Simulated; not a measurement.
A 6-atom cell of GeSe2 (I-42d) from a materials database was relaxed with 4 functionals, cell and atoms free, the symmetry of the start kept (meshes: PBE 6×6×6, r2SCAN 6×6×6, PBEsol 6×6×6, LDA 6×6×6). Calculated for a static, non-magnetic cell.

The r2SCAN result:
```cif
data_structure
_symmetry_space_group_name_H-M 'I-42d'
_symmetry_Int_Tables_number 122
_cell_length_a 5.9581
_cell_length_b 5.9581
_cell_length_c 9.5402
_cell_angle_alpha 90.000
_cell_angle_beta 90.000
_cell_angle_gamma 90.000
_cell_volume 338.67
loop_
_atom_site_label
_atom_site_type_symbol
_atom_site_symmetry_multiplicity
_atom_site_Wyckoff_symbol
_atom_site_fract_x
_atom_site_fract_y
_atom_site_fract_z
_atom_site_occupancy
Ge1 Ge 4 a 0.00000 0.50000 0.25000 1
Se1 Se 8 d 0.25000 0.26364 0.37500 1
```

The symmetry is I-42d (No. 122, tetragonal); conventional cell a = 5.958 Å, c = 9.540 Å, 28.22 Å³ an atom. Ge has 4 Se at 2.37 Å; Se has 2 Ge at 2.37 Å.

Question: Order the functionals by the relaxed volume, smallest first.
A. PBE
B. PBEsol
C. r2SCAN
D. LDA

Answer: D (25.15 Å³/atom), B (26.84 Å³/atom), C (28.22 Å³/atom), A (29.52 Å³/atom).

Question: How does the cell change with PBEsol?

Answer: a = 5.792 Å, c = 9.600 Å; the volume differs by -4.9 % from r2SCAN's. Ge is surrounded by 4 Se at 2.38 Å; Se is surrounded by 2 Ge at 2.38 Å.

Question: How does the cell change with LDA?

Answer: a = 5.533 Å, c = 9.856 Å; the volume differs by -10.9 % from r2SCAN's. Ge is surrounded by 4 Se at 2.36 Å; Se is surrounded by 2 Ge at 2.36 Å.

Question: Held at the r2SCAN cell, what mean stress do LDA and PBE find, and does its sign point to their own minimum?

Answer: Yes. LDA -1.74 GPa, and its relaxed volume is -10.9 % from r2SCAN's; PBE +2.09 GPa, and its relaxed volume is +4.6 % from r2SCAN's. Compression counts positive, so a positive stress asks for a larger cell.

Wall times with 6 atoms in the input: LDA single point, 16 s; PBE band structure, 27 s; PBE relaxation, 41 s; LDA relaxation, 68 s; PBEsol relaxation, 74 s; r2SCAN relaxation, 90 s. They ran on 4 threads of Arm Neoverse N1. Launch command: `dft run input.yaml --threads 4 --pin off --max-ram 5529MiB --backend cpu --events-out ev --progress --plain --runs-dir out`. The times give a sense of scale, and aren't a controlled comparison. The hosts were shared, and the program was a development build.
